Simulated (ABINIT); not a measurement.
Here is an ABINIT 10.8.3 (patched build) calculation.

Contents of run.abi:

```
pp_dirpath "./"
pseudos "La.GGA_PBE-JTH.xml, Te.GGA_PBE-JTH.xml"

acell 3*1.0 Angstrom
rprim
     0.0000000000     3.2180000000     3.2180000000
     3.2180000000     0.0000000000     3.2180000000
     3.2180000000     3.2180000000     0.0000000000
ntypat 2
znucl 57 52
natom 2
typat 1 2
xred
     0.0000000000     0.0000000000     0.0000000000
     0.5000000000     0.5000000000     0.5000000000

ecut 20.0
pawecutdg 40.0

kptopt 1
ngkpt 4 4 4
nshiftk 1
shiftk 0.0 0.0 0.0

ixc 11

nband 16
occopt 3
tsmear 0.00183747

nstep 100
tolvrs 1.0e-9

iomode 3
prtwf 0
prtden 0
prteig 0
prtebands 0
enunit 2
prtvol 2
```

Potentials or basis: JTH PAW PBE v2.0.

Run with:

```sh
$ abinit run.abi > log 2>&1
```

Question: Predict the pressure.

Answer: 1.4 GPa.

Question: Predict the band gap on the k mesh.

Answer: None (metal or under the smearing width).

Caveat: the k mesh is coarse (spacing up to 0.42 Å⁻¹), so the values aren't converged. Spin-orbit coupling is left out, which matters for the levels of La, Te.

Timing: the PBE single point behind this (2 atoms in its input) took 11 s (wall time) on one thread of Arm Neoverse V1. The host was shared with other jobs.
